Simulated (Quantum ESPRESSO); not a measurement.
A run of Quantum ESPRESSO 7.5:

pw.in

```
&CONTROL
  calculation = 'scf'
  prefix = 'pwscf'
  outdir = './tmp'
  pseudo_dir = './pseudo'
  tprnfor = .true.
  disk_io = 'nowf'
/
&SYSTEM
  ibrav = 0
  nat = 2
  ntyp = 2
  ecutwfc = 70
  nbnd = 12
  input_dft = 'pbe0'
  occupations = 'fixed'
  nqx1 = 6
  nqx2 = 6
  nqx3 = 6
  ecutfock = 140
/
&ELECTRONS
  conv_thr = 1d-07
  electron_maxstep = 120
  mixing_beta = 0.5
  adaptive_thr = .true.
/
ATOMIC_SPECIES
S     32.0600 S_ONCV_PBE-1.2.upf
Mg    24.3050 Mg_ONCV_PBE-1.2.upf
CELL_PARAMETERS angstrom
   0.0000000000    2.8331200468    2.8331200468
   2.8331200468    0.0000000000    2.8331200468
   2.8331200468    2.8331200468    0.0000000000
ATOMIC_POSITIONS crystal
S      0.2500000000    0.2500000000    0.2500000000
Mg     0.0000000000    0.0000000000    0.0000000000
K_POINTS automatic
6 6 6 0 0 0
```

Potentials or basis: SG15 PBE 1.2.

The run is started by

```console
$ OMP_NUM_THREADS=1 mpirun -n 4 pw.x -nk 4 -in pw.in > pw.out
```

Hardware: 4 MPI ranks on Arm Neoverse V1 (shared host).

Question: How long does it take, and how much memory?

Answer: It took 6.6 min on 4 MPI ranks on Arm Neoverse V1 (shared host), peak memory 4.7 GiB a rank. Counts: scf iterations 8, k pools 4, bands 12, k points 16, g dense 24309.
